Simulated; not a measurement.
Space group Pm-3m (No. 221). a = 5.315 Å, b = 5.315 Å, c = 5.315 Å, α = 90.00°, β = 90.00°, γ = 90.00°
```tsv
atom	site	symmetry	x	y	z
K	3c	4/mm.m	0.5000	0.5000	0.0000
Au	1a	m-3m	0.0000	0.0000	0.0000
O	1b	m-3m	0.5000	0.5000	0.5000
```

Equation of state of this K₃AuO structure (not necessarily the ground state), with shape and atoms relaxed at each volume where symmetry leaves them free. These are results of DFT PBE, scalar-relativistic, plane waves, PAW, not measurements.

Settings: cutoff 420 eV, Γ-centred mesh 8×8×8 on the computed 5-atom cell, Gaussian smearing of 0.02 eV; no spin polarisation.

```csv
V (Å³/atom),E − E(largest V) (meV/atom),P (GPa),gap on mesh (eV)
26.419,17.19,3.17,0.43
27.320,2.24,2.17,0.47
28.221,-7.54,1.33,0.51
29.121,-12.94,0.61,0.54
30.022,-14.61,0.00,0.57
30.923,-13.15,-0.51,0.59
31.823,-9.00,-0.95,0.61
33.024,0.00,-1.43,0.63
```

Problem. Fit a third-order Birch–Murnaghan equation to E(V).

Solution. V0 = 30.03 Å³/atom, B0 = 19 GPa, B0' = 4.4.

Spin-orbit coupling is left out, which matters for the bands of heavy elements.

Wall times with 5 atoms in the input, where recorded: PBE single point (7 runs), 9 to 11 s each; PBE cell relaxation, 64 s. They ran on one thread (processor not recorded). This isn't a like-for-like benchmark. The program was a development build.
